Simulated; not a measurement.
## Does relaxation matter for the field gradients of KNaThF6?

Start: a COD entry, atoms as given.

```cif
data_KNaThF6
_symmetry_space_group_name_H-M 'P-3'
_symmetry_Int_Tables_number 147
_cell_length_a 6.3073
_cell_length_b 6.3073
_cell_length_c 7.8907
_cell_angle_alpha 90.000
_cell_angle_beta 90.000
_cell_angle_gamma 120.000
loop_
_atom_site_label
_atom_site_type_symbol
_atom_site_symmetry_multiplicity
_atom_site_Wyckoff_symbol
_atom_site_fract_x
_atom_site_fract_y
_atom_site_fract_z
K K 2 d 0.3333 0.6667 0.6080
Na Na 2 c 0.0000 0.0000 0.2360
Th Th 2 d 0.3333 0.6667 0.1221
F7 F 6 g 0.1040 0.3810 0.3220
F13 F 6 g 0.3950 0.3190 0.0970
```

One atom of each set is listed.

Computed with an electronic-structure code: DFT, PBE, plane waves and PAW, scalar-relativistic, 420 eV cutoff, Γ-centred 4×4×3 k-points, Fermi–Dirac smearing 0.02 eV.

The largest force at the start is 0.42 eV/Å. Relaxing the ions at fixed cell moves them by 0.051 Å at most (atom 17, F) and 0.034 Å rms. End positions:

K (0.3333, 0.6667, 0.6090)
Na (0.0000, 0.0000, 0.2347)
Th (0.3333, 0.6667, 0.1237)
F7 (0.1061, 0.3817, 0.3253)
F13 (0.3876, 0.3106, 0.0983)

```
site  moved (Å)                                                   first shell before                                   first shell after  V_zz before (10²¹ V/m²)  η before
   K      0.008                                                   9 F at 2.68–2.86 Å                                  9 F at 2.68–2.86 Å                    -0.32      0.00
  Na      0.010                                                   6 F at 2.26–2.54 Å                                  6 F at 2.27–2.49 Å                     1.62      0.00
  Th      0.012                                                   9 F at 2.28–2.42 Å                                  9 F at 2.29–2.44 Å                   -13.83      0.00
  F7      0.029  1 Na at 2.26 Å, 1 Th at 2.28 Å, angle 111°; also 2 K at 2.68–2.80 Å  1 Na at 2.27 Å, 1 Th at 2.29 Å, 2 K at 2.68–2.78 Å                     2.11      0.71
 F13      0.051                   2 Th at 2.40–2.42 Å, 1 Na at 2.54 Å, 1 K at 2.86 Å       2 Th at 2.44 Å, 1 Na at 2.49 Å, 1 K at 2.86 Å                     3.01      0.31
```

**Question.** What are V_zz and η after the relaxation?

**Answer.** 

```json
{"site": "K", "V_zz after": "-0.31", "η after": "0.00", "change of V_zz": "+0.01"}
{"site": "Na", "V_zz after": "1.52", "η after": "0.00", "change of V_zz": "-0.10"}
{"site": "Th", "V_zz after": "-15.15", "η after": "0.00", "change of V_zz": "-1.32"}
{"site": "F7", "V_zz after": "2.30", "η after": "0.56", "change of V_zz": "+0.19"}
{"site": "F13", "V_zz after": "2.92", "η after": "0.59", "change of V_zz": "-0.09"}
```

The largest change of V_zz is on Th, from -13.83 to -15.15. In per cent, |V_zz| changes by -6 on Na, +10 on Th, -3 to +9 on F (all sites that start above 0.5). Where |V_zz| stays above 0.1, η moves most on F13, from 0.31 to 0.59.

Spin–orbit coupling is left out, which shifts gradients on Th by tens of per cent.

Of two timed runs behind this (inputs of 18 atoms), the shorter needed 31 s of wall time and the longer 92 s, on one thread of Arm Neoverse V1. Launch command: `dft run input.yaml --threads 1 --pin off --max-ram 3072MiB --backend cpu --events-out ev --progress --plain --runs-dir out`. The hosts were shared, and the program was a development build.
